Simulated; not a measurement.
This script for a convergence test of the k-point mesh of ZrO2, space group Fm-3m with the program, Python API holds a mistake.

`kconv_zro2.py`:
```python
import dft as az
import pandas as pd

FUNCTIONAL = "pbe"

system = (
    az.Lattice.of((0.0, 2.535, 2.535), (2.535, 0.0, 2.535), (2.535, 2.535, 0.0))
    .atom("Zr", (0.0, 0.0, 0.0))
    .atom("O", (0.25, 0.25, 0.25))
    .atom("O", (0.75, 0.75, 0.75))
)

calculation = (
    system.calculation()
    .functional(FUNCTIONAL)
    .basis(38 * az.Ry)
)

rows = []
for value in [(4, 4, 4), (6, 6, 6), (8, 8, 8), (10, 10, 10)]:
    report = calculation.kpoints(*value).run(threads=1).report
    rows.append((value, report["free_energy_ev"] / len(report["lattice"]["sites"]), report["n_iterations"], report["n_kpoints"]))

table = pd.DataFrame(rows, columns=["mesh", "F/atom (eV)", "iterations", "k-points"])
print(table.round(5).to_string(index=False))

for row in rows[:-1]:
    shift = 1000 * (row[1] - rows[-1][1])
    print(f"{row[0]}: {shift:+.2f} meV/atom" + ("  (within 1 meV)" if abs(shift) < 1 else ""))
```

Output of `python kconv_zro2.py`:
```text
Traceback (most recent call last):
  File "kconv_zro2.py", line 21, in <module>
    report = calculation.kpoints(*value).run(threads=1).report
             ~~~~~~~~~~~~~~~~~~~~~~~~~~~~~~~^^^^^^^^^^^
  ...
dft.RefusalError: YAML parse error: `scf.occupations.method` is required: fixed only where the cell keeps a band gap throughout the run, explicit beside scf.occupations.values (under evaluate: without them), else a smearing such as fermi_dirac (scf.occupations.width is optional; its entry in the input reference gives the default)
```
(Library frames cut from the traceback.)

Find the fault and give the corrected script.

The fault: the occupations aren't stated. Mended:

```diff
--- before
+++ after
@@ -3,2 +3,3 @@
 
+OCCUPATIONS = "fixed"
 FUNCTIONAL = "pbe"
@@ -14,2 +15,3 @@
     system.calculation()
+    .occupations(OCCUPATIONS)
     .functional(FUNCTIONAL)
```

With that change:

Output of `python kconv_zro2.py`:
```text
        mesh  F/atom (eV)  iterations  k-points
   (4, 4, 4)  -1774.60396           6         8
   (6, 6, 6)  -1774.60410           6        16
   (8, 8, 8)  -1774.60411           6        29
(10, 10, 10)  -1774.60411           6        47
(4, 4, 4): +0.15 meV/atom  (within 1 meV)
(6, 6, 6): +0.01 meV/atom  (within 1 meV)
(8, 8, 8): -0.00 meV/atom  (within 1 meV)
```

Caveats:
- Spin is left out of this run.
- Of the deposited cell: the entry's cell lengths or inner coordinates differ somewhat from later room-temperature determinations.
- This is a high-temperature or high-pressure form, not the ambient phase.
- The starting cell is as deposited in a crystallographic database; the results hold for this polymorph, which needn't be the stable one.
- Shifts are counted from the finest mesh, which is itself no proven limit.
- The whole script took 3.1 s on 1 thread of Intel(R) Xeon(R) Processor @ 2.30GHz (shared host), peak memory 0.54 GiB.
